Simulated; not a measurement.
# Ta2O5 (P2/m): relaxation of cell and atoms with RPBE

Aim: the relaxation of cell and atoms of Ta2O5 with RPBE.

Program: an electronic-structure code. These are calculated values, not measurements. Logs are shortened: lines on timing, memory, paths and dates and some standing lists are left out, and cuts for length are marked.

**1. The crystal as given**

It takes space group P2/m (No. 10, monoclinic). Conventional cell: a = 3.841 Å, b = 3.863 Å, c = 6.778 Å, α = 90.00°, β = 105.57°, γ = 90.00°. Around Ta (site symmetry m) lie 5 O at 1.90 to 2.00 Å. Around O (site symmetry 2/m) lie 2 Ta at 1.90 Å. Around O (site symmetry m) lie 3 Ta at 1.98 to 2.21 Å. O (site symmetry m) is surrounded by 2 Ta at 1.93 Å.

The cell comes from a database or a generator and needn't be the stable form of this composition.

**2. Relaxation of cell and atoms, RPBE**

input.yaml reads:

```yaml
crystal:
  lattice:
    - [3.8414080139, 0.0, 0.0]
    - [0.0, 3.86271575, 0.0]
    - [-1.8189421445, 0.0, 6.5289594201]
  atoms:
    - { symbol: Ta, position: [0.35046927, 0.0, 0.20868547] }
    - { symbol: Ta, position: [0.64953073, 0.0, 0.79131453] }
    - { symbol: O, position: [0.5, 0.0, 0.5] }
    - { symbol: O, position: [0.81023943, 0.0, 0.12937875] }
    - { symbol: O, position: [0.18976057, 0.0, 0.87062125] }
    - { symbol: O, position: [0.3378757, 0.5, 0.20167071] }
    - { symbol: O, position: [0.6621243, 0.5, 0.79832929] }
hamiltonian:
  xc: rpbe
  pseudopotentials: { kind: paw }
kpoints:
  mp_grid: { grid: [5, 5, 3] }
scf:
  occupations: { method: fermi_dirac, width: 0.05 }
output:
  forces: true
  stress: true
  eigenvalues: true
relax:
  f_tol: 0.01
  max_steps: 40
  cell: { stress_tol: 0.05 }
```

Potentials or basis: built-in PAW.

Started as:

```console
> dft run input.yaml --threads 4 --pin off --max-ram 11264MiB --backend cpu --events-out ev --progress --plain --runs-dir out
```

The log of the run:

```text
Warning: RAYON_NUM_THREADS=4 ignored (pool sized by the plan → 4); use --threads N
Engine: dft, aarch64-unknown-linux-gnu
Pseudopotentials: kind: paw
Pseudopotential: Ta, paw, valence charge 13, recommended cutoff 420 eV (normal), Ta.paw
Pseudopotential: O, paw, valence charge 6, recommended cutoff 420 eV (normal), O.paw
Functional definition: RPBE
  parameter kappa = 0.804
  parameter beta = 0.06672455060314922
  exchange = rpbe_x(kappa = kappa, mu = beta*pi^2/3)
  correlation = pbe_c(beta = beta)
Crystal: 7 atoms, lattice volume = 96.878 Å³
Basis set: ecut = 420 eV, 1913 PW (Γ), exchange–correlation on 54×54×96 points (8 copies of the dense FFT grid, shifted against one another)
Bands: 35, of which v1, the nominal top of the filled ones, is band 28 counted from 1 (27 counted from 0)
Symmetry: 4 space group operations
Space group: P2/m (ITA 10), of the structure as read, at distance tolerance 4.6e-5 Å
k-points: 24 of 75
Non-local potential: Ta, projectors of the file, l = 0: 3, l = 1: 2, l = 2: 2, l = 3: 1
Non-local potential: O, projectors of the file, l = 0: 2, l = 1: 2, l = 2: 1
PAW form: soft (Blöchl's): semilocal exchange-correlation on the pseudo side does not see the compensation charge
PAW frozen core: Ta, regenerated for the run's functional, and the local potential with it (the file was generated under x = pbe(κ = 0.804, μ = 0.2195149727645171), c = pbe(β = 0.06672455060314922))
PAW frozen core: O, regenerated for the run's functional, and the local potential with it (the file was generated under x = pbe(κ = 0.804, μ = 0.2195149727645171), c = pbe(β = 0.06672455060314922))
PAW one-centre angular grid: Ta, 590 points (default); XC on 64 Gauss nodes
PAW one-centre angular grid: O, 110 points (default); XC on 64 Gauss nodes
Initial density: superposition of atomic densities (neutral atoms: chi_scale 0, normalization atom), corrected by the library's trained network
Initial wavefunctions: pseudopotential atomic-orbital guess
Functional: x = rpbe, c = pbe(β = 0.06672455060314922)
SCF iter   1: F=—  HF=-22743.089958 eV  |F-HF|=—  |Δ(HF+E_count)|=         —  Δρ=4.70e-3  dr2=1.76e-2  ethr=1.77e-3  ⟨swp⟩=5.8  Hψ=3504  notcnv=0
preconditioner: auto → Resta (q_TF=auto, 2.490 Å⁻¹)  ε∞=5.3  [insulator: Δε(μ)=2.474 eV  Ē_g=11.521 eV  σ=0.050 eV  W_gap=1.00  n_scr=26 (ndim 8)  ℏωp=23.9 eV  f_vac=0.158  D(μ)=0.00/eV (n_scr^D=0)  ε∞_Penn≈5.3]
SCF iter   2: F=—  HF=-22743.089049 eV  |F-HF|=—  |Δ(HF+E_count)|=   9.09e-4  Δρ=2.25e-3  dr2=2.60e-3  ethr=3.14e-5  ⟨swp⟩=2.0  Hψ=1545  notcnv=0  defer=21
SCF iter   3: F=—  HF=-22743.089686 eV  |F-HF|=—  |Δ(HF+E_count)|=   6.37e-4  Δρ=1.14e-3  dr2=9.80e-4  ethr=4.65e-6  ⟨swp⟩=2.1  Hψ=994  notcnv=0  defer=21
SCF iter   4: F=—  HF=-22743.090015 eV  |F-HF|=—  |Δ(HF+E_count)|=   3.29e-4  Δρ=2.07e-4  dr2=5.10e-5  ethr=1.75e-6  ⟨swp⟩=2.4  Hψ=1280  notcnv=0  defer=21
SCF iter   5: F=—  HF=-22743.088935 eV  |F-HF|=—  |Δ(HF+E_count)|=   1.08e-3  Δρ=2.06e-4  dr2=3.55e-5  ethr=9.10e-8  ⟨swp⟩=2.0  Hψ=1289  notcnv=0  defer=21
SCF iter   6: F=—  HF=-22743.088929 eV  |F-HF|=—  |Δ(HF+E_count)|=   6.05e-6  Δρ=3.23e-5  dr2=1.16e-6  ethr=6.35e-8  ⟨swp⟩=2.0  Hψ=1250  notcnv=0  defer=21
SCF iter   7: F=—  HF=-22743.088929 eV  |F-HF|=—  |Δ(HF+E_count)|=   3.38e-8  Δρ=1.13e-5  dr2=1.36e-7  ethr=2.07e-9  ⟨swp⟩=2.0  Hψ=1216  notcnv=0  defer=21
SCF iter   8: F=-22743.088929 eV  HF=-22743.088929 eV  |F-HF|=7.33e-8  |Δ(HF+E_count)|=   2.84e-9  Δρ=1.08e-5  dr2=9.27e-8  ethr=1.79e-10  ⟨swp⟩=9.4  Hψ=3330  notcnv=0
SCF 1 converged in 8 iterations: F = -22743.088929 eV  dr2 = 9.27e-8
relax step   1: F+E_penalty+E_count = -22743.08892899 eV  Δ(F+E_penalty+E_count) = +0.000e0 eV  max|allowed force component| = 1.126e-1 eV/Å  Δτ_max = 0.0000 Å  P = +7.758 GPa  Ω = 96.878 Å³  (8 SCF iters, dr2 threshold 1.00e-7 eV, accepted)
Crystal: 7 atoms, lattice volume = 100.651 Å³
Basis set: ecut = 420 eV, 1993 PW (Γ), exchange–correlation on 54×54×96 points (8 copies of the dense FFT grid, shifted against one another)
Initial density: handed on by an earlier stage of this run
Initial wavefunctions: those handed on with the density
[... 104 lines left out ...]
SCF iter   5: F=—  HF=-22743.172709 eV  |F-HF|=—  |Δ(HF+E_count)|=   8.20e-8  Δρ=9.29e-6  dr2=7.08e-8  ethr=1.33e-9  ⟨swp⟩=2.0  Hψ=1309  notcnv=0
SCF iter   6: F=—  HF=-22743.172709 eV  |F-HF|=—  |Δ(HF+E_count)|=   6.87e-8  Δρ=2.72e-6  dr2=7.03e-9  ethr=1.26e-10  ⟨swp⟩=2.0  Hψ=1239  notcnv=0
SCF iter   7: F=-22743.172709 eV  HF=-22743.172709 eV  |F-HF|=2.25e-9  |Δ(HF+E_count)|=   9.13e-9  Δρ=2.17e-6  dr2=4.01e-9  ethr=1.17e-11  ⟨swp⟩=5.0  Hψ=2916  notcnv=0
SCF 10 converged in 7 iterations: F = -22743.172709 eV  dr2 = 4.01e-9
relax step  10: F+E_penalty+E_count = -22743.17270897 eV  Δ(F+E_penalty+E_count) = -2.965e-5 eV  max|allowed force component| = 1.823e-3 eV/Å  Δτ_max = 0.0086 Å  P = +0.001 GPa  Ω = 100.357 Å³  energy of the carried Pulay correction = -2.556e-5 eV  (7 SCF iters, dr2 threshold 6.56e-9 eV, accepted)
iter 1 solved again at ethr=2.64e-8 eV; its pass at ethr=3.10e-3 eV (dr2=1.48e-5 eV) is discarded
SCF iter   1: F=—  HF=-22743.173762 eV  |F-HF|=—  |Δ(HF+E_count)|=         —  Δρ=5.73e-5  dr2=2.38e-7  ethr=2.64e-8  ⟨swp⟩=4.0  Hψ=6245  notcnv=0
SCF iter   2: F=—  HF=-22743.172804 eV  |F-HF|=—  |Δ(HF+E_count)|=   9.58e-4  Δρ=3.05e-5  dr2=1.72e-7  ethr=4.25e-10  ⟨swp⟩=3.0  Hψ=2092  notcnv=0
SCF iter   3: F=—  HF=-22743.172822 eV  |F-HF|=—  |Δ(HF+E_count)|=   1.78e-5  Δρ=2.11e-5  dr2=2.76e-8  ethr=3.07e-10  ⟨swp⟩=2.0  Hψ=1141  notcnv=0
SCF iter   4: F=—  HF=-22743.172844 eV  |F-HF|=—  |Δ(HF+E_count)|=   2.21e-5  Δρ=4.11e-6  dr2=1.22e-9  ethr=4.92e-11  ⟨swp⟩=2.4  Hψ=1297  notcnv=0
SCF iter   5: F=—  HF=-22743.172845 eV  |F-HF|=—  |Δ(HF+E_count)|=   8.89e-7  Δρ=7.33e-7  dr2=3.99e-10  ethr=2.18e-12  ⟨swp⟩=2.0  Hψ=1338  notcnv=0
SCF iter   6: F=-22743.172845 eV  HF=-22743.172845 eV  |F-HF|=2.18e-11  |Δ(HF+E_count)|=  2.62e-10  Δρ=2.40e-7  dr2=3.09e-11  ethr=1.00e-12  ⟨swp⟩=3.4  Hψ=3278  notcnv=0
SCF 11 converged in 6 iterations: F = -22743.172845 eV  dr2 = 3.09e-11
relax step  11: F+E_penalty+E_count = -22743.17284455 eV  Δ(F+E_penalty+E_count) = -1.356e-4 eV  max|allowed force component| = 1.826e-3 eV/Å  Δτ_max = 0.0000 Å  P = +0.001 GPa  Ω = 100.357 Å³  stress off target by 1.99e-2 GPa  SCF on the basis re-selected at this cell (its energy is not comparable with the rows above)  (6 SCF iters)
basis re-selected at this cell: Δ(F+E_penalty+E_count) = -1.356e-4 eV, ΔP = +0.000 GPa vs the last step (what re-selecting the basis moved, of the pressure what is left beyond the Pulay correction that the steps carried, after the strain that the cell walked since its last selection, with what the two solves' SCF thresholds leave and, on support functions, any second-order correction that the steps lacked; it is no measure of the basis error at this ecutwfc). This SCF's stress stands 1.99e-2 GPa from its target on what of the cell is left free (relax.cell.stress_tol is 5.00e-2 GPa) and its largest allowed force component is 1.83e-3 eV/Å (relax.f_tol is 1.00e-2 eV/Å): within both
SCF converged after 6 iterations
Free energy (F): -22743.172845 eV
Harris-Foulkes:  -22743.172845 eV  (|F-HF|=2.18e-11)
Internal energy: -22743.172845 eV  (E = F + TS)
E sigma→0 (E₀):  -22743.172845 eV
Fermi energy:    7.892177 eV
--- Per-component energies (eV) ---
  E_band       = -564.051412
  E_kinetic    = 1598.623287
  E_local      = -4454.451511  (includes V_loc(G=0)·N_el)
  E_nonlocal   = 261.286374
  E_hartree    = 1652.301936
  E_xc         = -804.857864
  E_vxc        = -874.241249  (∫ρ·V_xc dr)
  E_paw        = -17614.927359  (= ΣΔE_a)
  E_vpaw       = -399.884300  (= ΣTr[D̂ρ^β])
  E_aug_tail   = 0.012255  (compensation charges beyond the density's cutoff)
  E_ewald      = -3380.999803
  E_core_change = -0.160160  (= ΣΔE_core)
  E_smearing   = -0.000000  (= −TS)
  E_closure    = 0.000000  (closes the sum)
  Σ components = -22743.172845   (vs F -22743.172845, Δ=0.00e0)
--- Forces (eV/Å), atoms counted from 1 ---
  atom   1  Ta     0.00011726    -0.00000000     0.00182612
  atom   2  Ta    -0.00011726     0.00000000    -0.00182612
  atom   3  O      0.00000000     0.00000000     0.00000000
  atom   4  O     -0.00049032    -0.00000000    -0.00144487
  atom   5  O      0.00049032     0.00000000     0.00144487
  atom   6  O      0.00116407    -0.00000000    -0.00075100
  atom   7  O     -0.00116407     0.00000000     0.00075100
  max |Σ_I F_I| component: 2.17e-19 eV/Å
--- Stress (GPa, compression-positive) ---
        0.012576       0.000000      -0.013479
        0.000000      -0.003518      -0.000000
       -0.013479      -0.000000      -0.004854
  P = ⅓ Tr σ = 0.0014 GPa (0.014 kbar)
--- Band table (eV; the first three rows and the last of 24) ---
  k-point 0: bands = ["-61.2193", "-61.2130", "-27.9238", "-27.7602", "-27.7206", "-27.7135", "-27.5767", "-27.5604", "-11.5652", "-10.8196", "-10.2860", "-10.1974", "-10.1698", "1.8325", "1.9835", "2.0294", "3.6933", "3.7407", "4.2710", "4.4340", "4.6914", "5.0704", "5.4211", "5.8131", "5.8766", "6.0204", "6.1583", "6.2132", "9.0587", "9.4057", "9.5435", "11.0186", "11.0581", "12.2104", "12.4698"]
  k-point 1: bands = ["-61.2191", "-61.2133", "-27.8806", "-27.7657", "-27.7623", "-27.7114", "-27.5747", "-27.5625", "-11.4496", "-10.8244", "-10.4655", "-10.2090", "-10.0957", "1.1147", "1.8988", "3.0121", "3.8248", "4.0436", "4.1692", "4.1912", "4.5284", "5.1418", "5.5844", "5.8696", "5.8818", "5.9103", "6.0130", "6.1206", "9.0325", "9.4354", "9.5389", "10.9143", "11.1854", "12.4047", "12.7034"]
  k-point 2: bands = ["-61.2191", "-61.2129", "-27.9221", "-27.7587", "-27.7192", "-27.7121", "-27.6138", "-27.5967", "-11.5140", "-10.7953", "-10.2670", "-9.8342", "-9.7644", "1.8414", "2.0044", "2.0592", "2.9945", "3.5127", "3.7037", "3.8181", "4.4440", "4.6709", "5.0445", "5.0962", "5.2055", "5.5561", "5.5709", "6.0410", "10.1755", "10.5069", "10.5827", "11.0699", "11.5839", "12.4812", "12.6058"]
  k-point 23: bands = ["-61.2160", "-61.2140", "-27.9089", "-27.8634", "-27.7719", "-27.7279", "-27.6635", "-27.6564", "-10.7174", "-10.2423", "-10.0742", "-9.0299", "-8.9898", "0.8482", "1.5853", "1.6314", "1.8559", "1.9260", "2.1864", "2.4798", "2.7829", "3.2255", "4.0158", "4.5468", "4.8202", "6.0840", "6.5841", "6.6905", "9.9244", "11.5258", "11.9609", "12.4221", "12.7485", "13.0315", "13.7155"]
--- Relaxed structure (8 steps of the walk, 7 accepted, 3 SCFs on fresh bases) ---
  F+E_penalty+E_count = -22743.17284455 eV   max|allowed force component| = 1.826e-3 eV/Å   (the final SCF, on the basis selected at the relaxed cell)
  cell:  # Å, volume = 100.3570 Å³
    - [3.8856233080934315, -5.618170239906881e-18, -0.02530198939894859]
    - [-5.649333419762715e-18, 3.9038186178754333, 1.1474955561111874e-17]
    - [-1.882882429724757, 2.2055811342444487e-17, 6.628289963843187]
  atoms:
    - { symbol: Ta, position: [0.35455684977226215, 3.6964280889962355e-19, 0.20967036700635325] }
    - { symbol: Ta, position: [0.6454431502277378, -3.696428088996249e-19, 0.7903296329936469] }
    - { symbol: O, position: [0.5, 3.851859888774472e-34, 0.49999999999999994] }
    - { symbol: O, position: [0.8144718204240414, 3.7413491623969573e-19, 0.13037561602878497] }
    - { symbol: O, position: [0.18552817957595835, -3.741349162396967e-19, 0.8696243839712149] }
    - { symbol: O, position: [0.35009328994443506, 0.49999999999999994, 0.20456897343370428] }
    - { symbol: O, position: [0.6499067100555647, 0.49999999999999994, 0.7954310265662957] }
```

Wall time 16 s (4 threads of Arm Neoverse V2, shared host); peak memory 0.43 GiB.

Results:

```yaml
Free_energy: -22743.1728 eV
Relaxed_volume: 14.34 Å³/atom
Relaxed_cell: a = 3.886 Å, b = 3.904 Å, c = 6.891 Å, α = 90.00°, β = 106.23°, γ = 90.00°
Space_group_after_relaxing_to_0.05_Å: Cmmm (No. 65)
Energy_gained_by_relaxing: 12.0 meV/atom
Ionic_steps: 10
Pressure_after_relaxing: 0.0 GPa
Band_gap_on_the_k_mesh: 2.34 eV, indirect (least direct gap 2.85 eV)
```

The path:
```
step  energy change (eV)  largest force (eV/Å)  volume (Å³)
   1              0.0000                0.1127        96.88
   2             -0.0663                0.0416       100.65
   3             -0.0691                0.0161       100.25
   4             -0.0692                0.0476       100.24
   5             -0.0694                0.0050       100.22
   6             -0.0834                0.0049       100.22
   7             -0.0833                0.0011       100.35
   8             -0.0837                0.0013       100.35
   9             -0.0838                0.0018       100.36
  10             -0.0839                0.0018       100.36
```

Final structure:
```xyz
7
Lattice="3.8856 0.0000 -0.0253 0.0000 3.9038 0.0000 -1.8829 0.0000 6.6283" Properties=species:S:1:pos:R:3 pbc="T T T"
Ta    0.9829    0.0000    1.3808
Ta    1.0199    0.0000    5.2222
O     1.0014    0.0000    3.3015
O     2.9192    0.0000    0.8436
O    -0.9165    0.0000    5.7594
O     0.9752    1.9519    1.3471
O     1.0276    1.9519    5.2559
```

Caveat: odd divisions of the mesh miss points on the zone boundary, where band edges often lie, so the gap on the mesh can be too wide; the plane-wave basis is chosen anew once the cell has moved, so the energies of steps on either side of that aren't comparable; the pressure holds a Pulay correction of +0.5 GPa for the finite cutoff; spin-orbit coupling is left out, which moves the levels of the heavy elements; the PAW data sets come from PBE, with cores solved anew for the run's functional, which leaves a small shift of forces and pressure.
